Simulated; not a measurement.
Pb: from pressures at one cell to lattice constants

```cif
data_structure
_symmetry_space_group_name_H-M 'Im-3m'
_symmetry_Int_Tables_number 229
_cell_length_a 3.9593
_cell_length_b 3.9593
_cell_length_c 3.9593
_cell_angle_alpha 90.000
_cell_angle_beta 90.000
_cell_angle_gamma 90.000
_cell_volume 62.07
loop_
_atom_site_label
_atom_site_type_symbol
_atom_site_symmetry_multiplicity
_atom_site_Wyckoff_symbol
_atom_site_fract_x
_atom_site_fract_y
_atom_site_fract_z
_atom_site_occupancy
Pb1 Pb 2 a 0.00000 0.00000 0.00000 1
```

The runs use the primitive cell with vectors (-1.980, 1.980, 1.980), (1.980, -1.980, 1.980), (1.980, 1.980, -1.980) Å, to which the k mesh refers.

Structure from Materials Project entry mp-22692 (possibly hypothetical), not relaxed further.

No spin–orbit coupling, which matters for the heavy atoms here.

All-electron LAPW, scalar-relativistic.

Settings: a Γ-centred 13×13×13 k mesh, Fermi–Dirac smearing of 0.08 eV, basis error target 0.25 meV/atom, no spin polarisation.

With PBEsol, a Birch–Murnaghan fit over five volumes gives V0 = 29.90 Å³/atom, B0 = 46.8 GPa and B0′ = 4.82. At the listed cell (31.03 Å³/atom) the functionals give these pressures:

```tsv
functional	P (GPa)
PBEsol	-1.59
LDA	-3.07
r²SCAN	-0.05
PBE	1.16
```

Q: Taking the stiffness at this cell, B = B0 + B0′P = 39.1 GPa, to hold for all functionals, estimate each one's zero-pressure volume for this shape.

A: Murnaghan's form from the cell, V0 = V (1 − B0′P/B)^(−1/B0′), gives LDA 29.03, r²SCAN 30.99, PBE 32.04 Å³/atom, against 29.90 for PBEsol; in length, LDA -1.0 %, r²SCAN +1.2 %, PBE +2.3 % from PBEsol. Each functional's own stiffness differs, by 20 to 30 % at times, and the shifts of volume are uncertain by as much.

Q: A second r²SCAN run at V/V(cell) = 0.96 gives 1.91 GPa. Use both r²SCAN points to improve its estimate.

A: The mean modulus over that step is −ΔP/Δln V = 48 GPa. A Murnaghan curve with the same B0′ through both points has B0 = 44 GPa and V0 = 31.00 Å³/atom, which confirms the first estimate of 30.99.

Q: A second PBE run at V/V(cell) = 1.04 gives -0.43 GPa. Use both PBE points to improve its estimate.

A: The mean modulus over that step is −ΔP/Δln V = 40 GPa. A Murnaghan curve with the same B0′ through both points has B0 = 39 GPa and V0 = 31.91 Å³/atom, which replaces the first estimate of 32.04.

Run times: 10 timed runs behind this took 9.8 to 21 s of wall time each (median 12 s), on one thread of Arm Neoverse V2 (where recorded). Launch command of the longest: `dft run input.yaml --threads 1 --pin off --max-ram 2048MiB --backend cpu --events-out ev --progress --plain --runs-dir out`. Some hosts were shared with other jobs. The program was a development build.
